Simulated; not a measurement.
# GeSe (Pnma): notebook

One crystal, GeSe, is run at these levels: PBE; tasks: single point.

All numbers are computed with an electronic-structure code; they aren't measurements. Logs are shortened: lines on timing, memory, paths and dates and some standing lists are left out, and cuts for length are marked.

## 1. The crystal as given

Symmetry: Pnma, No. 62, orthorhombic system. The conventional cell has a = 10.790 Å, b = 3.820 Å, c = 4.380 Å, α = 90.00°, β = 90.00°, γ = 90.00°. Se (site symmetry m) has 3 Ge at 2.54 to 2.58 Å as nearest neighbours. Ge (site symmetry m) is surrounded by 3 Se at 2.54 to 2.58 Å.

## 2. Single point, PBE, 21.21 Å³/atom (volume scaled by 0.94)

File input.yaml:

```yaml
crystal:
  lattice:
    - [10.569734113, 0.0, 0.0]
    - [0.0, 3.7420189353, 0.0]
    - [0.0, 0.0, 4.2905871562]
  atoms:
    - { symbol: Se, position: [0.148, 0.25, 0.503] }
    - { symbol: Se, position: [0.648, 0.25, 0.997] }
    - { symbol: Se, position: [0.352, 0.75, 0.003] }
    - { symbol: Se, position: [0.852, 0.75, 0.497] }
    - { symbol: Ge, position: [0.879, 0.25, 0.106] }
    - { symbol: Ge, position: [0.379, 0.25, 0.394] }
    - { symbol: Ge, position: [0.621, 0.75, 0.606] }
    - { symbol: Ge, position: [0.121, 0.75, 0.894] }
kpoints:
  mp_grid: { grid: [3, 7, 6] }
scf:
  occupations: { method: fermi_dirac, width: 0.05 }
hamiltonian:
  xc: pbe
  pseudopotentials: { kind: all_electron, lapw: { basis_error: 0.001 } }
output:
  forces: true
  stress: true
  eigenvalues: true
```

Potentials or basis: all-electron LAPW, scalar-relativistic.

Launch:

```console
dft run input.yaml --threads 4 --pin off --max-ram 12288MiB --backend cpu --events-out ev --progress --plain --runs-dir out
```

The program printed:

```text
Warning: RAYON_NUM_THREADS=4 ignored (pool sized by the plan → 4); use --threads N
LAPW: plane waves up to 8.815 Å⁻¹, error target 1.0e-3 eV per atom; small_component_spin mean_spin; Ge in spheres of 1.257 Å, 22 of its electrons in bands, Dirac shells []; Se in spheres of 1.229 Å, 24 of its electrons in bands, Dirac shells [] (how accurate: hamiltonian.pseudopotentials.lapw.basis_error, Limitations)
Engine: dft, x86_64-unknown-linux-gnu
Pseudopotentials: kind: all_electron
Pseudopotential: Se, LAPW, valence charge 24, lapw/all_electron/scalar/gaussian/Se, Koelling and Harmon's equation, gaussian nucleus
Pseudopotential: Ge, LAPW, valence charge 22, lapw/all_electron/scalar/gaussian/Ge, Koelling and Harmon's equation, gaussian nucleus
Functional definition: PBE
  parameter kappa = 0.804
  parameter beta = 0.06672455060314922
  exchange = pbe_x(kappa = kappa, mu = beta*pi^2/3)
  correlation = pbe_c(beta = beta)
Crystal: 8 atoms, lattice volume = 169.702 Å³
Basis set: ecut = 296.0569827912234 eV, 1935 PW (Γ), exchange–correlation at level 2
Bands: 111, of which v1, the nominal top of the filled ones, is band 92 counted from 1 (91 counted from 0)
Symmetry: 8 space group operations
Space group: Pnma (ITA 62), of the structure as read, at distance tolerance 5.5e-5 Å
k-points: 32 of 126
Non-local potential: Se, projectors of the file, none
Non-local potential: Ge, projectors of the file, none
Initial density: superposition of atomic densities (chi_scale 0.1, normalization cell, long waves kept (reshape's long-wave potential 0.03 eV rms))
Initial wavefunctions: plane waves of lowest kinetic energy (no species holds an atomic orbital)
Functional: x = pbe(κ = 0.804, μ = 0.2195149727645171), c = pbe(β = 0.06672455060314922)
iter 1 solved again at ethr=5.81e-4 eV; its pass at ethr=1.00e-1 eV (dr2=1.07e0 eV) is discarded
SCF iter   1: F=—  HF=-492969.478195 eV  |F-HF|=—  |Δ(HF+E_count)|=         —  Δρ=2.28e-2  dr2=1.07e0  ethr=5.81e-4  ⟨swp⟩=2.5  Hψ=22197  notcnv=0
preconditioner: auto → Resta (q_TF=auto, 2.765 Å⁻¹)  ε∞=2.5  [insulator: Δε(μ)=0.692 eV  Ē_g=20.489 eV  σ=0.050 eV  W_gap=1.00  n_scr=56 (ndim 8)  ℏωp=25.5 eV  f_vac=0.004  D(μ)=0.00/eV (n_scr^D=0)  ε∞_Penn≈2.5]
SCF iter   2: F=—  HF=-492969.232070 eV  |F-HF|=—  |Δ(HF+E_count)|=   2.46e-1  Δρ=1.16e-2  dr2=2.20e-1  ethr=5.81e-4  ⟨swp⟩=2.0  Hψ=10785  notcnv=0
SCF iter   3: F=—  HF=-492969.221190 eV  |F-HF|=—  |Δ(HF+E_count)|=   1.09e-2  Δρ=4.60e-3  dr2=4.11e-2  ethr=1.20e-4  ⟨swp⟩=2.0  Hψ=10185  notcnv=0
iter 4 solved again at ethr=1.54e-6 eV; its pass at ethr=2.23e-5 eV (dr2=2.83e-3 eV) is discarded
SCF iter   4: F=—  HF=-492969.223488 eV  |F-HF|=—  |Δ(HF+E_count)|=         —  Δρ=1.14e-3  dr2=2.83e-3  ethr=1.54e-6  ⟨swp⟩=2.0  Hψ=17564  notcnv=0
the basis was enlarged: its passes take 660.6 KiB over the memory plan, 4 of 4 planned eigensolver slots
SCF iter   5: F=—  HF=-492969.222173 eV  |F-HF|=—  |Δ(HF+E_count)|=   1.32e-3  Δρ=3.31e-4  dr2=2.33e-4  ethr=1.54e-6  ⟨swp⟩=2.1  Hψ=10182  notcnv=0
SCF iter   6: F=—  HF=-492969.222324 eV  |F-HF|=—  |Δ(HF+E_count)|=   1.51e-4  Δρ=1.34e-4  dr2=3.24e-5  ethr=1.27e-7  ⟨swp⟩=3.0  Hψ=10540  notcnv=0
SCF iter   7: F=—  HF=-492969.222338 eV  |F-HF|=—  |Δ(HF+E_count)|=   1.33e-5  Δρ=5.34e-5  dr2=4.17e-6  ethr=1.76e-8  ⟨swp⟩=3.0  Hψ=10469  notcnv=0
SCF iter   8: F=—  HF=-492969.222342 eV  |F-HF|=—  |Δ(HF+E_count)|=   4.40e-6  Δρ=1.89e-5  dr2=5.73e-7  ethr=2.27e-9  ⟨swp⟩=3.0  Hψ=10757  notcnv=0
SCF iter   9: F=-492969.222343 eV  HF=-492969.222343 eV  |F-HF|=4.18e-8  |Δ(HF+E_count)|=   8.17e-7  Δρ=4.53e-6  dr2=3.58e-8  ethr=3.11e-10  ⟨swp⟩=3.0  Hψ=10822  notcnv=0
SCF 1 converged in 9 iterations: F = -492969.222343 eV  dr2 = 3.58e-8
SCF converged after 9 iterations
Free energy (F): -492969.222343 eV
Harris-Foulkes:  -492969.222343 eV  (|F-HF|=4.18e-8)
Internal energy: -492969.222222 eV  (E = F + TS)
E sigma→0 (E₀):  -492969.222282 eV
Entropy (-TS):   -0.000121 eV (-0.015 meV/atom)
Fermi energy:    11.251549 eV
--- Per-component energies (eV) ---
  E_band       = -10300.503290
  E_kinetic    = 504051.824007
  E_xc         = -18264.887285
  E_electrostatic = -978756.158944  (all electrons and nuclei)
  E_smearing   = -0.000121  (= −TS)
  E_closure    = 0.000000  (closes the sum)
  E_atoms      = -492935.887698  (free atoms, spherical and without spin; not in F)
  Σ components = -492969.222343   (vs F -492969.222343, Δ=0.00e0)
  Basis errors (estimates in eV, not in F): energy 4.5e-4 per atom: plane waves 4.1e-4 (2.3e-4 summed), levels above the bands 8.6e-76, relativity 3.3e-8, radial functions 3.5e-5, core shells 5.1e-10; eigenvalues (radial functions only) 8.8e-7; not estimated: angular momenta, meshes, grids; target (lapw.basis_error) 1.0e-3; muffin-tin radii Ge 1.257 Å, Se 1.229 Å
--- Forces (eV/Å), atoms counted from 1 ---
  atom   1  Se    -0.52272699     0.00000000    -0.26346364
  atom   2  Se    -0.52272699     0.00000000     0.26346364
  atom   3  Se     0.52272699     0.00000000    -0.26346364
  atom   4  Se     0.52272699     0.00000000     0.26346364
  atom   5  Ge     0.57852751     0.00000000    -0.28725511
  atom   6  Ge     0.57852751     0.00000000     0.28725511
  atom   7  Ge    -0.57852751     0.00000000    -0.28725511
  atom   8  Ge    -0.57852751     0.00000000     0.28725511
  max |Σ_I F_I| component: 2.22e-16 eV/Å
--- Stress (GPa, compression-positive) ---
        8.712929       0.000000       0.000000
        0.000000       8.003838      -0.000000
        0.000000      -0.000000       6.903390
  P = ⅓ Tr σ = 7.8734 GPa (78.734 kbar)
--- Band table (eV; the first three rows and the last of 32) ---
  k-point 0: bands = ["-197.1686", "-197.1686", "-197.1686", "-197.1686", "-152.7611", "-152.7611", "-152.7611", "-152.7611", "-136.6531", "-136.6531", "-136.6531", "-136.6531", "-136.6489", "-136.6489", "-136.6489", "-136.6489", "-136.6063", "-136.6063", "-136.6063", "-136.6063", "-99.9094", "-99.9094", "-99.9094", "-99.9094", "-99.9062", "-99.9062", "-99.9062", "-99.9061", "-99.8599", "-99.8599", "-99.8598", "-99.8598", "-36.8784", "-36.8783", "-36.8782", "-36.8780", "-36.8771", "-36.8770", "-36.8765", "-36.8764", "-36.8457", "-36.8453", "-36.8451", "-36.8447", "-36.8394", "-36.8391", "-36.8390", "-36.8388", "-36.8299", "-36.8297", "-36.8290", "-36.8289", "-13.6886", "-13.6838", "-13.6811", "-13.6809", "-13.6787", "-13.6785", "-13.6782", "-13.6764", "-13.6549", "-13.6536", "-13.6485", "-13.6462", "-13.6460", "-13.6446", "-13.6278", "-13.6264", "-13.6249", "-13.6238", "-13.6220", "-13.6207", "-4.2397", "-3.8147", "-2.6019", "-1.8677", "2.5312", "3.2502", "4.7595", "5.3921", "5.6696", "6.6588", "6.8769", "7.0943", "7.2176", "7.7160", "8.6907", "8.8740", "9.4762", "9.7792", "10.0264", "10.8741", "11.4806", "13.4610", "13.5945", "13.7994", "13.9883", "14.3477", "14.5335", "15.3659", "16.0854", "16.5512", "16.9645", "17.3687", "17.8241", "18.1096", "18.3034", "18.5647", "18.6926", "19.8331", "19.8862"]
  k-point 1: bands = ["-197.1686", "-197.1686", "-197.1686", "-197.1686", "-152.7611", "-152.7611", "-152.7611", "-152.7611", "-136.6531", "-136.6531", "-136.6531", "-136.6531", "-136.6489", "-136.6489", "-136.6489", "-136.6489", "-136.6063", "-136.6063", "-136.6063", "-136.6063", "-99.9094", "-99.9094", "-99.9094", "-99.9094", "-99.9062", "-99.9062", "-99.9062", "-99.9061", "-99.8599", "-99.8599", "-99.8598", "-99.8598", "-36.8784", "-36.8783", "-36.8782", "-36.8780", "-36.8771", "-36.8769", "-36.8765", "-36.8764", "-36.8456", "-36.8452", "-36.8451", "-36.8448", "-36.8393", "-36.8391", "-36.8390", "-36.8388", "-36.8298", "-36.8296", "-36.8291", "-36.8289", "-13.6880", "-13.6834", "-13.6815", "-13.6812", "-13.6793", "-13.6786", "-13.6784", "-13.6768", "-13.6538", "-13.6524", "-13.6482", "-13.6465", "-13.6457", "-13.6449", "-13.6276", "-13.6264", "-13.6246", "-13.6240", "-13.6225", "-13.6210", "-4.0901", "-3.6728", "-2.5959", "-1.9415", "2.0328", "3.0574", "4.1298", "4.8213", "5.3729", "7.0176", "7.3928", "7.5738", "7.8760", "8.0169", "8.7642", "9.3232", "9.4683", "9.5173", "10.3190", "10.7822", "11.6321", "13.1030", "13.5941", "13.6544", "13.8397", "13.8870", "14.8652", "14.9348", "15.2989", "16.2047", "16.6088", "16.6432", "17.4979", "17.9230", "18.1425", "18.5876", "19.2791", "19.4169", "19.9139"]
  k-point 2: bands = ["-197.1686", "-197.1686", "-197.1686", "-197.1686", "-152.7611", "-152.7611", "-152.7611", "-152.7611", "-136.6531", "-136.6531", "-136.6531", "-136.6531", "-136.6489", "-136.6489", "-136.6489", "-136.6489", "-136.6063", "-136.6063", "-136.6063", "-136.6063", "-99.9094", "-99.9094", "-99.9094", "-99.9094", "-99.9062", "-99.9062", "-99.9062", "-99.9062", "-99.8599", "-99.8599", "-99.8598", "-99.8598", "-36.8784", "-36.8782", "-36.8782", "-36.8781", "-36.8769", "-36.8768", "-36.8766", "-36.8765", "-36.8455", "-36.8452", "-36.8451", "-36.8448", "-36.8393", "-36.8392", "-36.8390", "-36.8388", "-36.8297", "-36.8295", "-36.8292", "-36.8291", "-13.6864", "-13.6826", "-13.6823", "-13.6817", "-13.6806", "-13.6793", "-13.6786", "-13.6776", "-13.6512", "-13.6496", "-13.6476", "-13.6471", "-13.6458", "-13.6456", "-13.6268", "-13.6261", "-13.6248", "-13.6238", "-13.6237", "-13.6218", "-3.6747", "-3.2778", "-2.7078", "-2.2286", "1.5127", "2.7124", "2.8200", "3.9608", "5.7080", "7.4228", "7.8780", "8.3109", "8.5696", "8.8287", "8.8514", "9.2387", "9.3049", "10.4070", "10.5048", "10.9877", "12.0710", "12.3008", "12.5795", "12.9863", "13.3944", "13.9432", "14.2184", "14.2226", "14.7824", "15.3578", "16.0169", "17.3941", "17.6808", "18.2794", "19.0510", "19.0701", "19.1530", "19.8649", "20.5961"]
  k-point 31: bands = ["-197.1686", "-197.1686", "-197.1686", "-197.1686", "-152.7611", "-152.7611", "-152.7611", "-152.7611", "-136.6531", "-136.6531", "-136.6531", "-136.6531", "-136.6489", "-136.6489", "-136.6489", "-136.6489", "-136.6063", "-136.6063", "-136.6063", "-136.6063", "-99.9094", "-99.9094", "-99.9094", "-99.9094", "-99.9062", "-99.9062", "-99.9062", "-99.9062", "-99.8598", "-99.8598", "-99.8598", "-99.8598", "-36.8784", "-36.8784", "-36.8784", "-36.8784", "-36.8762", "-36.8762", "-36.8762", "-36.8762", "-36.8452", "-36.8452", "-36.8451", "-36.8451", "-36.8393", "-36.8393", "-36.8392", "-36.8392", "-36.8291", "-36.8291", "-36.8291", "-36.8291", "-13.6898", "-13.6898", "-13.6885", "-13.6885", "-13.6727", "-13.6727", "-13.6716", "-13.6716", "-13.6519", "-13.6519", "-13.6497", "-13.6497", "-13.6405", "-13.6405", "-13.6364", "-13.6364", "-13.6200", "-13.6200", "-13.6183", "-13.6183", "-2.2967", "-2.2967", "-2.1802", "-2.1802", "2.5251", "2.5251", "2.8541", "2.8541", "5.3338", "5.3338", "5.7599", "5.7599", "6.5246", "6.5246", "7.0495", "7.0495", "8.9220", "8.9220", "9.4741", "9.4741", "13.3941", "13.3941", "13.9882", "13.9882", "15.8177", "15.8177", "16.0695", "16.0695", "17.5310", "17.5310", "18.2877", "18.2877", "18.4193", "18.4193", "18.8797", "18.8797", "20.6540", "20.6540", "21.3440"]
```

Wall time 62 s (4 threads of Intel Xeon at 2.70GHz, shared host); peak memory 1.3 GiB.

What came out:

- Free energy: -492969.2223 eV
- Pressure: 7.9 GPa
- Largest force: 0.646 eV/Å
- Band gap on the k mesh: 0.49 eV, indirect (least direct gap 0.61 eV)

Caveat: an odd mesh through Γ misses points on the zone boundary, where band edges often lie.

## 3. Single point, PBE, 21.66 Å³/atom (volume scaled by 0.96)

input.yaml, as its differences from that of step 2:

```diff
@@ -2,5 +2,5 @@
   lattice:
-    - [10.569734113, 0.0, 0.0]
-    - [0.0, 3.7420189353, 0.0]
-    - [0.0, 0.0, 4.2905871562]
+    - [10.6441713128, 0.0, 0.0]
+    - [0.0, 3.7683720496, 0.0]
+    - [0.0, 0.0, 4.3208035542]
   atoms:
```

Potentials or basis: all-electron LAPW, scalar-relativistic.

Launch:

```console
dft run input.yaml --threads 4 --pin off --max-ram 12288MiB --backend cpu --events-out ev --progress --plain --runs-dir out
```

Wall time 57 s (4 threads of Intel Xeon at 2.70GHz, shared host); peak memory 1.3 GiB.

Results (log left out):

```yaml
Free_energy: -492969.3800 eV
Pressure: 6.2 GPa
Largest_force: 0.484 eV/Å
Band_gap_on_the_k_mesh: 0.54 eV, indirect (least direct gap 0.65 eV)
```

Caveat: an odd mesh through Γ misses points on the zone boundary, where band edges often lie.

## 4. Single point, PBE, 22.12 Å³/atom (volume scaled by 0.98)

input.yaml, as its differences from that of step 3:

```diff
@@ -2,5 +2,5 @@
   lattice:
-    - [10.6441713128, 0.0, 0.0]
-    - [0.0, 3.7683720496, 0.0]
-    - [0.0, 0.0, 4.3208035542]
+    - [10.7175817106, 0.0, 0.0]
+    - [0.0, 3.7943616436, 0.0]
+    - [0.0, 0.0, 4.3506031411]
   atoms:
```

Launch:

```console
dft run input.yaml --threads 4 --pin off --max-ram 12288MiB --backend cpu --events-out ev --progress --plain --runs-dir out
```

Run time: 54 s. Hardware: 4 threads of Intel Xeon at 2.70GHz, shared host; peak memory 1.3 GiB.

The run converged. Its results:

```
Free energy            : -492969.5008 eV
Pressure               : 4.6 GPa
Largest force          : 0.349 eV/Å
Band gap on the k mesh : 0.59 eV, indirect (least direct gap 0.70 eV)
```

Caveat: an odd mesh through Γ misses points on the zone boundary, where band edges often lie.

## 5. Single point, PBE, 22.57 Å³/atom

input.yaml, as its differences from that of step 4:

```diff
@@ -2,5 +2,5 @@
   lattice:
-    - [10.7175817106, 0.0, 0.0]
-    - [0.0, 3.7943616436, 0.0]
-    - [0.0, 0.0, 4.3506031411]
+    - [10.79, 0.0, 0.0]
+    - [0.0, 3.82, 0.0]
+    - [0.0, 0.0, 4.38]
   atoms:
```

Launch:

```console
dft run input.yaml --threads 4 --pin off --max-ram 12288MiB --backend cpu --events-out ev --progress --plain --runs-dir out
```

Run time: 51 s. Hardware: 4 threads of Intel Xeon at 2.70GHz, shared host; peak memory 1.3 GiB.

Results (log left out):

| Item | Value |
| --- | --- |
| Free energy | -492969.5885 eV |
| Pressure | 3.2 GPa |
| Largest force | 0.252 eV/Å |
| Band gap on the k mesh | 0.64 eV, indirect (least direct gap 0.74 eV) |

Caveat: an odd mesh through Γ misses points on the zone boundary, where band edges often lie.

## 6. Single point, PBE, 23.02 Å³/atom (volume scaled by 1.02)

input.yaml, as its differences from that of step 5:

```diff
@@ -2,5 +2,5 @@
   lattice:
-    - [10.79, 0.0, 0.0]
-    - [0.0, 3.82, 0.0]
-    - [0.0, 0.0, 4.38]
+    - [10.8614590362, 0.0, 0.0]
+    - [0.0, 3.8452987505, 0.0]
+    - [0.0, 0.0, 4.4090074679]
   atoms:
```

Potentials or basis: all-electron LAPW, scalar-relativistic.

Launch:

```console
dft run input.yaml --threads 4 --pin off --max-ram 12288MiB --backend cpu --events-out ev --progress --plain --runs-dir out
```

Wall time 46 s (4 threads of Intel Xeon at 2.70GHz, shared host); peak memory 1.3 GiB.

The run converged. Its results:

* Free energy: -492969.6462 eV
* Pressure: 1.9 GPa
* Largest force: 0.177 eV/Å
* Band gap on the k mesh: 0.68 eV, indirect (least direct gap 0.77 eV)

Caveat: an odd mesh through Γ misses points on the zone boundary, where band edges often lie.

## 7. Single point, PBE, 23.47 Å³/atom (volume scaled by 1.04)

input.yaml, as its differences from that of step 6:

```diff
@@ -2,5 +2,5 @@
   lattice:
-    - [10.8614590362, 0.0, 0.0]
-    - [0.0, 3.8452987505, 0.0]
-    - [0.0, 0.0, 4.4090074679]
+    - [10.9319899672, 0.0, 0.0]
+    - [0.0, 3.8702689226, 0.0]
+    - [0.0, 0.0, 4.4376381887]
   atoms:
```

Launch:

```console
dft run input.yaml --threads 4 --pin off --max-ram 12288MiB --backend cpu --events-out ev --progress --plain --runs-dir out
```

Wall time 48 s (4 threads of Intel Xeon at 2.70GHz, shared host); peak memory 1.3 GiB.

It converged, with:

```yaml
Free_energy: -492969.6766 eV
Pressure: 0.8 GPa
Largest_force: 0.147 eV/Å
Band_gap_on_the_k_mesh: 0.72 eV, indirect (least direct gap 0.81 eV)
```

Caveat: an odd mesh through Γ misses points on the zone boundary, where band edges often lie.

## 8. Single point, PBE, 23.92 Å³/atom (volume scaled by 1.06)

input.yaml, as its differences from that of step 7:

```diff
@@ -2,5 +2,5 @@
   lattice:
-    - [10.9319899672, 0.0, 0.0]
-    - [0.0, 3.8702689226, 0.0]
-    - [0.0, 0.0, 4.4376381887]
+    - [11.0016223539, 0.0, 0.0]
+    - [0.0, 3.8949209817, 0.0]
+    - [0.0, 0.0, 4.4659041622]
   atoms:
```

Launch:

```console
dft run input.yaml --threads 4 --pin off --max-ram 12288MiB --backend cpu --events-out ev --progress --plain --runs-dir out
```

Wall time 45 s (4 threads of Intel Xeon at 2.70GHz, shared host); peak memory 1.3 GiB.

The run converged. Its results:

| Item | Value |
| --- | --- |
| Free energy | -492969.6825 eV |
| Pressure | -0.2 GPa |
| Largest force | 0.225 eV/Å |
| Band gap on the k mesh | 0.76 eV, indirect (least direct gap 0.84 eV) |

Caveat: an odd mesh through Γ misses points on the zone boundary, where band edges often lie.

## 9. The reference run

An earlier run on the cell as given: functional PBE; potentials or basis all-electron LAPW, scalar-relativistic; cutoff 280 eV (chosen from the basis error); basis error allowed 0.001 eV/atom; k mesh 3 × 7 × 6; occupations fermi-dirac, width 0.05 eV; no spin polarisation.

- Pressure: 3.2 GPa
- Largest force: 0.252 eV/Å
- Band gap on the k mesh: 0.64 eV, indirect (least direct gap 0.74 eV)
